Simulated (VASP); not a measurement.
# AlPt3 (I4/mcm) in VASP: single point with PBE

Aim: the single point of AlPt3 with PBE.

Everything below comes from runs of VASP 6.6.1. Logs are shortened: lines on timing, memory, paths and dates and some standing lists are left out, and cuts for length are marked.

### Step 1. The crystal as given

It takes space group I4/mcm (No. 140, tetragonal). Conventional cell: a = 5.529 Å, b = 5.529 Å, c = 7.906 Å, α = 90.00°, β = 90.00°, γ = 90.00°. Al (site symmetry -42m) has 12 Pt at 2.62 to 2.95 Å as nearest neighbours. Pt (site symmetry 422) is surrounded by 4 Al at 2.76 Å and 8 Pt at 2.79 Å. Pt (site symmetry m2m) is surrounded by 4 Al at 2.62 to 2.95 Å and 8 Pt at 2.78 to 2.79 Å.

The cell comes from a database or a generator and needn't be the stable form of this composition.

### Step 2. Single point, PBE

The input, INCAR:

```
  PREC = Accurate
  ENCUT = 520
  EDIFF = 1E-6
  ISMEAR = 0
  SIGMA = 0.1
  LREAL = F
  LASPH = T
  NELM = 100
  ALGO = Normal
  ISIF = 2
  LWAVE = F
  LCHARG = F
  GGA = PE
  NBANDS = 43
```

The input, KPOINTS:

```
Automatic mesh
0
Gamma
  4 4 4
```

The input, POSCAR:

```
AlPt3
1.0
   -2.7644060000      2.7644060000      3.9532020000
    2.7644060000     -2.7644060000      3.9532020000
    2.7644060000      2.7644060000     -3.9532020000
Al Pt
2 6
Direct
    0.7500000000      0.2500000000      0.5000000000
    0.2500000000      0.7500000000      0.5000000000
    0.7500000000      0.7500000000      0.0000000000
    0.2500000000      0.2500000000      0.0000000000
    0.2201360000      0.7201360000      0.9402720000
    0.7798640000      0.2798640000      0.0597280000
    0.7201360000      0.7798640000      0.5000000000
    0.2798640000      0.2201360000      0.5000000000
```

Potentials or basis: VASP PAW PBE potentials, release 64 (Al, Pt).

The run is started by

```
$ cat potpaw_PBE.64/Al/POTCAR potpaw_PBE.64/Pt/POTCAR > POTCAR
$ mpirun -np 1 vasp_std > vasp.out
```

OUTCAR:

```text
PREC = Accurate
   ENCUT = 520
   EDIFF = 1E-6
   ISMEAR = 0
   LREAL = F
   LASPH = T
   NELM = 100
   ISIF = 2
   GGA = PE

 ion  position               nearest neighbor table
   1  0.750  0.250  0.500-   5 2.62   7 2.62   8 2.62   6 2.62   3 2.76   4 2.76   3 2.76   4 2.76
                             6 2.95   5 2.95   8 2.95   7 2.95
   2  0.250  0.750  0.500-   6 2.62   7 2.62   8 2.62   5 2.62   3 2.76   4 2.76   4 2.76   3 2.76
                             5 2.95   6 2.95   7 2.95   8 2.95
   3  0.750  0.750  0.000-   1 2.76   2 2.76   1 2.76   2 2.76   5 2.79   6 2.79   7 2.79   7 2.79
                             8 2.79   8 2.79   5 2.79   6 2.79
   4  0.250  0.250  0.000-   1 2.76   2 2.76   2 2.76   1 2.76   5 2.79   6 2.79   8 2.79   8 2.79
                             7 2.79   7 2.79   5 2.79   6 2.79
   5  0.220  0.720  0.940-   1 2.62   2 2.62   7 2.78   8 2.78   8 2.78   7 2.78   3 2.79   4 2.79
                             3 2.79   4 2.79   2 2.95   1 2.95   6 3.44
   6  0.780  0.280  0.060-   2 2.62   1 2.62   7 2.78   8 2.78   7 2.78   8 2.78   3 2.79   4 2.79
                             4 2.79   3 2.79   1 2.95   2 2.95   5 3.44
   7  0.720  0.780  0.500-   1 2.62   2 2.62   6 2.78   5 2.78   6 2.78   5 2.78   3 2.79   3 2.79
                             4 2.79   4 2.79   1 2.95   2 2.95   8 3.44
   8  0.280  0.220  0.500-   1 2.62   2 2.62   6 2.78   5 2.78   5 2.78   6 2.78   4 2.79   4 2.79
                             3 2.79   3 2.79   2 2.95   1 2.95   7 3.44

  LATTYP: Found a body centered tetragonal cell.
 ALAT       =     5.5288120000
 C/A-ratio  =     1.4300366878

  Lattice vectors:

 A1 = (  -2.7644060000,   2.7644060000,   3.9532020000)
 A2 = (   2.7644060000,  -2.7644060000,   3.9532020000)
 A3 = (   2.7644060000,   2.7644060000,  -3.9532020000)

Analysis of symmetry for initial positions (statically):
=====================================================================
 Subroutine PRICEL returns:
 Original cell was already a primitive cell.

 Routine SETGRP: Setting up the symmetry group for a
 body centered tetragonal supercell.

 Subroutine GETGRP returns: Found 16 space group operations
 (whereof  8 operations were pure point group operations)
 out of a pool of 16 trial point group operations.

The static configuration has the point symmetry C_4h.
 The point group associated with its full space group is D_4h.

Analysis of symmetry for dynamics (positions and initial velocities):
=====================================================================
 Subroutine PRICEL returns:
 Original cell was already a primitive cell.

 Routine SETGRP: Setting up the symmetry group for a
 body centered tetragonal supercell.

 Subroutine GETGRP returns: Found 16 space group operations
 (whereof  8 operations were pure point group operations)
 out of a pool of 16 trial point group operations.

The dynamic configuration has the point symmetry C_4h.
 The point group associated with its full space group is D_4h.

 Subroutine INISYM returns: Found 16 space group operations
 (whereof  8 operations are pure point group operations),
 and found     1 'primitive' translations

----------------------------------------------------------------------------------------

                                     Primitive cell

  volume of cell :     120.8405

  direct lattice vectors                    reciprocal lattice vectors
    -2.764406000  2.764406000  3.953202000     0.000000000  0.180870683  0.126479750
     2.764406000 -2.764406000  3.953202000     0.180870683  0.000000000  0.126479750
     2.764406000  2.764406000 -3.953202000     0.180870683  0.180870683  0.000000000

  length of vectors
     5.559827976  5.559827976  5.559827976     0.220706436  0.220706436  0.255789772

  position of ions in fractional coordinates (direct lattice)
     0.750000000  0.250000000  0.500000000
     0.250000000  0.750000000  0.500000000
     0.750000000  0.750000000  0.000000000
     0.250000000  0.250000000  0.000000000
     0.220136000  0.720136000  0.940272000
     0.779864000  0.279864000  0.059728000
     0.720136000  0.779864000  0.500000000
     0.279864000  0.220136000  0.500000000

  ion indices of the primitive-cell ions
   primitive index   ion index
                 1           1
                 2           2
                 3           3
                 4           4
                 5           5
                 6           6
                 7           7
                 8           8

----------------------------------------------------------------------------------------

 KPOINTS: Automatic mesh

Automatic generation of k-mesh.
 Grid dimensions read from file:
 generate k-points for:    4    4    4

 Generating k-lattice:

  Cartesian coordinates                     Fractional coordinates (reciprocal lattice)
     0.000000000  0.045217671  0.031619937     0.250000000  0.000000000  0.000000000
     0.045217671  0.000000000  0.031619937     0.000000000  0.250000000  0.000000000
     0.045217671  0.045217671  0.000000000     0.000000000  0.000000000  0.250000000

  Length of vectors
     0.055176609  0.055176609  0.063947443

  Shift w.r.t. Gamma in fractional coordinates (k-lattice)
     0.000000000  0.000000000  0.000000000

 Subroutine IBZKPT returns following result:
 ===========================================

 Found     13 irreducible k-points:

 Following reciprocal coordinates:
            Coordinates               Weight
  0.000000  0.000000  0.000000      1.000000
  0.250000  0.000000  0.000000      8.000000
  0.500000  0.000000  0.000000      4.000000
  0.250000  0.250000  0.000000      8.000000
  0.500000  0.250000  0.000000     16.000000
 -0.250000  0.250000  0.000000      4.000000
  0.500000  0.500000  0.000000      2.000000
  0.250000  0.250000  0.250000      2.000000
 -0.250000  0.250000  0.250000      4.000000
  0.500000  0.500000  0.250000      4.000000
 -0.250000  0.500000  0.250000      8.000000
 -0.250000 -0.250000  0.250000      2.000000
  0.500000  0.500000  0.500000      1.000000
   k-points           NKPTS =     13   k-points in BZ     NKDIM =     13   number of bands    NBANDS=     43
   number of dos      NEDOS =    301   number of ions     NIONS =      8
   total plane-waves  NPLWV =  74088
   dimension x,y,z NGX =    42 NGY =   42 NGZ =   42
   dimension x,y,z NGXF=    84 NGYF=   84 NGZF=   84
   ions per type =               2   6
   NGX,Y,Z   is equivalent  to a cutoff of  12.56, 12.56, 12.56 a.u.
   NGXF,Y,Z  is equivalent  to a cutoff of  25.12, 25.12, 25.12 a.u.
 SYSTEM =  unknown system
   PREC   = accura    normal or accurate (medium, high low for compatibility)
   ISTART =      0    job   : 0-new  1-cont  2-samecut
   ICHARG =      2    charge: 1-file 2-atom 10-const
   ISPIN  =      1    spin polarized calculation?
   LNONCOLLINEAR =      F non collinear calculations
   LSORBIT =      F    spin-orbit coupling
   LASPH  =      T    aspherical Exc in radial PAW
   ENCUT  =  520.0 eV  38.22 Ry    6.18 a.u.  10.34 10.34 10.34*2*pi/ulx,y,z
   NELM   =    100;   NELMIN=  2; NELMDL= -5     # of ELM steps
   EDIFF  = 0.1E-05   stopping-criterion for ELM
   LREAL  =      F    real-space projection
   EDIFFG = 0.1E-04   stopping-criterion for IOM
   NSW    =      0    number of steps for IOM
   IBRION =     -1    ionic relax: 0-MD 1-quasi-New 2-CG
   NFREE  =      0    steps in history (QN), initial steepest desc. (CG)
   ISIF   =      2    stress and relaxation
   ISYM   =      2    0-nonsym 1-usesym 2-fastsym
   POTIM  = 0.5000    time-step for ionic-motion
   TEBEG  =    0.0;   TEEND  =   0.0 temperature during run
   PSTRESS=    0.0 pullay stress
   NELECT =      66.0000    total number of electrons
   NUPDOWN=      -1.0000    fix difference up-down
   EMIN   =  10.00;   EMAX   =-10.00  energy-range for DOS
   EFERMI =   0.00;   METHOD = LEGACY
   ISMEAR =     0;   SIGMA  =   0.10  broadening in eV -4-tet -1-fermi 0-gaus
   EFERMI_NEDOS =   21; number of points for ismear=-14 and -15
   IALGO  =     38    algorithm
   IMIX   =      4    mixing-type and parameters
     AMIX     =   0.40;   BMIX     =  1.00
     AMIX_MAG =   1.60;   BMIX_MAG =  1.00
  volume/ion in A,a.u.               =      15.11       101.93
  Fermi-wavevector in a.u.,A,eV,Ry     =   1.338193  2.528817 24.364758  1.790759
  Thomas-Fermi vector in A             =   2.466682
   LORBIT       =      0    0 simple, 1 ext, 2 COOP (PROOUT), +10 PAW based schemes
   GGA     = PE    functional components
   LHFCALC =     F    Hartree Fock is set to
   AEXX    =    0.0000 exact exchange contribution
   IVDW    =     0    specifies the selected vdW correction
   LEPSILON=     F    determine dielectric tensor
   LRPA    =     F    only Hartree local field effects (RPA)
 non-spin polarized calculation
 Gauss-broadening in eV      SIGMA  =   0.10
  energy-cutoff  :      520.00
  volume of cell :      120.84
 maximum number of plane-waves:      3274
 NGX is ok and might be reduce to    42
   NGX = 21   NGY = 21   NGZ = 21

 number of electron      65.9999995 magnetization

 Free energy of the ion-electron system (eV)
  ---------------------------------------------------
  ext. energy  EPLUGINS =         0.00000000
  ---------------------------------------------------
  free energy    TOTEN  =       -49.71863343 eV

  energy without entropy =      -49.69827283  energy(sigma->0) =      -49.70845313

 E-fermi :  10.3576     XC(G=0): -12.7290

 val. band max:       10.3492715829   @ k =   0.0000   0.0000   0.0000
 cond. band min:      10.3960280141   @ k =  -0.2500   0.5000   0.2500
 fundamental gap:      0.0467564312
 Fermi energy:        10.3576023924

 k-point     1 :       0.0000    0.0000    0.0000
  band No.  band energies     occupation
      1       0.0257      2.00000
      2       2.7694      2.00000
      3       3.5670      2.00000
      4       4.1409      2.00000
      5       4.1669      2.00000
      6       4.1669      2.00000
[... 35 lines left out ...]
     42      14.7682      0.00000
     43      16.3076      0.00000
[... 511 lines left out ...]
      3       3.8466      2.00000
      4       4.3158      2.00000
      5       4.3158      2.00000
      6       4.9427      2.00000
[... 35 lines left out ...]
     42      17.0983      0.00000
     43      17.7230      0.00000

------------------------ aborting loop because EDIFF is reached ----------------------------------------

  FORCE on cell =-STRESS in cart. coord.  units (eV):
  Direction    XX          YY          ZZ          XY          YZ          ZX
  --------------------------------------------------------------------------------------
  -------------------------------------------------------------------------------------
  Total       -0.4586289     -0.4586289     -1.0952281      0.0000000      0.0000000      0.0000000
  in kB       -6.0807808     -6.0807808    -14.5212001      0.0000000      0.0000000      0.0000000
  external PRESSURE =      -8.8942539 kB  Pullay stress =       0.0000000 kB

 VOLUME and BASIS-vectors are now :
 -----------------------------------------------------------------------------
  energy-cutoff  :      520.00
  volume of cell :      120.84
      direct lattice vectors                 reciprocal lattice vectors
    -2.764406000  2.764406000  3.953202000     0.000000000  0.180870683  0.126479750
     2.764406000 -2.764406000  3.953202000     0.180870683  0.000000000  0.126479750
     2.764406000  2.764406000 -3.953202000     0.180870683  0.180870683  0.000000000

 POSITION                                       TOTAL-FORCE (eV/Angst)
 -----------------------------------------------------------------------------------
      0.00000      2.76441      1.97660         0.000000     -0.000000     -0.000000
      2.76441      0.00000      1.97660         0.000000     -0.000000     -0.000000
      0.00000      0.00000      5.92980         0.000000     -0.000000     -0.000000
      0.00000      0.00000      1.97660         0.000000     -0.000000     -0.000000
      3.98150      1.21709     -0.00000        -0.063000     -0.063000     -0.000000
     -1.21709      1.54732      3.95320         0.063000      0.063000      0.000000
      1.54732      1.21709      3.95320         0.063000     -0.063000     -0.000000
      1.21709      1.54732      0.00000        -0.063000      0.063000     -0.000000
 -----------------------------------------------------------------------------------
    total drift:                               -0.000000     -0.000000      0.000000

  FREE ENERGIE OF THE ION-ELECTRON SYSTEM (eV)
  ---------------------------------------------------
  free  energy   TOTEN  =       -49.7186334320 eV

  energy  without entropy=      -49.6982728257  energy(sigma->0) =      -49.70845313
```

Run time: 46 s. Hardware: 1 thread of Intel Xeon 6975P-C (Granite Rapids), shared host; peak memory 0.27 GiB.

Results:

| Quantity | Value |
| --- | --- |
| Free energy | -49.7186 eV |
| Pressure | -0.9 GPa |
| Largest force | 0.089 eV/Å |
| Band gap on the k mesh | none (metal or under the smearing width) |

Forces in eV/Å, atoms in the order of the input:
```
Al   0.000  0.000  0.000
Al   0.000  0.000  0.000
Pt   0.000  0.000  0.000
Pt   0.000  0.000  0.000
Pt  -0.063 -0.063  0.000
Pt   0.063  0.063  0.000
Pt   0.063 -0.063  0.000
Pt  -0.063  0.063  0.000
```

Levels at points of the mesh, in eV from the Fermi level:
```
           k point  band 29  band 30  band 31  band 32  band 33  band 34  band 35  band 36  band 37  band 38
(0.00, 0.00, 0.00)    -0.37    -0.37    -0.12    -0.01     0.37     0.64     0.64     1.13     1.13     1.13
(0.50, 0.00, 0.00)    -1.37    -1.37    -0.12    -0.12     0.69     0.69     1.83     1.83     2.13     2.13
(0.50, 0.50, 0.00)    -1.51    -1.23    -1.19    -0.79    -0.72     0.58     1.55     1.61     4.17     5.46
(0.50, 0.50, 0.50)    -1.83    -1.82    -1.47    -1.30    -0.36     0.55     1.69     1.69     4.68     5.38
```

Caveat: the k mesh is coarse (spacing up to 0.40 Å⁻¹), so the values aren't converged. Spin-orbit coupling is left out, which matters for the levels of Pt.
